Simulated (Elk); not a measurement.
## KBr in Elk: the effect of functional

The system is KBr.

```xyz
2
Lattice="0.0000 3.3000 3.3000 3.3000 0.0000 3.3000 3.3000 3.3000 0.0000" Properties=species:S:1:pos:R:3 pbc="T T T"
Br    3.3000    3.3000    3.3000
K     0.0000    0.0000    0.0000
```

Alike in all runs:

| Property | Result |
| --- | --- |
| Program | Elk 11.2.3 (patched build) |
| Task | band structure |
| Potentials or basis | APW+lo |
| rgkmax | 8 |
| k mesh | 7 × 7 × 7 |
| Occupations | fermi-dirac, width 0.05 eV |
| Spin | no spin polarisation |

```tsv
functional	gap on the mesh (eV)
PBEsol	?
LDA	4.04
TB-mBJ	6.96
```

What does the run with functional PBEsol give?

gap on the mesh 4.30 eV.

Caveats: this is a model potential without an energy functional, so only levels have meaning (some runs).

Wall-clock times with 2 atoms in the input: LDA band structure, 4.5 s; PBEsol band structure, 5.1 s; TB-mBJ band structure, 19 s. They ran on 4 threads of AMD EPYC 9R45 (Zen 5). This isn't a like-for-like benchmark. The hosts were shared with other jobs.
